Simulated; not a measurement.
The system is SnO2 (Cassiterite).

```
Sn O
1.0
     4.73800    0.00000    0.00000
     0.00000    4.73800    0.00000
     0.00000    0.00000    3.18650
Sn O
2 4
Direct
  0.50000 0.50000 0.50000
  0.00000 0.00000 0.00000
  0.80710 0.19290 0.50000
  0.69290 0.69290 0.00000
  0.19290 0.80710 0.50000
  0.30710 0.30710 0.00000
```

Base run:

* Program: an electronic-structure code
* Functional: PBE
* Potentials or basis: all-electron LAPW, scalar-relativistic
* Cutoff: 412 eV
* Density cutoff: 1647 eV
* Basis error allowed: 0.001 eV/atom
* k mesh: 6 × 6 × 8
* Occupations: fermi-dirac, width 0.05 eV
* Spin: no spin polarisation

Its results: band gap on the k mesh 1.29 eV, direct; pressure 11.0 GPa; largest force 0.273 eV/Å.

Q: The run is repeated on the same cell with these changes: functional from PBE to r2SCAN; basis error allowed from 0.001 eV/atom to 0.002 eV/atom. What comes out?

A: Band gap on the k mesh 1.96 eV, direct; pressure 3.3 GPa; largest force 0.240 eV/Å.

Caveats: spin-orbit coupling is left out, which moves the levels of the heavy elements.

Not every run made on this cell is shown here.

Wall times with 6 atoms in the input: r2SCAN band structure, 15 s on 4 threads of Intel Xeon 6975P-C (Granite Rapids); PBE single point, 27 s on 4 threads of Intel Xeon Platinum 8488C (Sapphire Rapids). Each time covers all that its run computed. The hosts were shared, so the times are rough. The program was a development build.
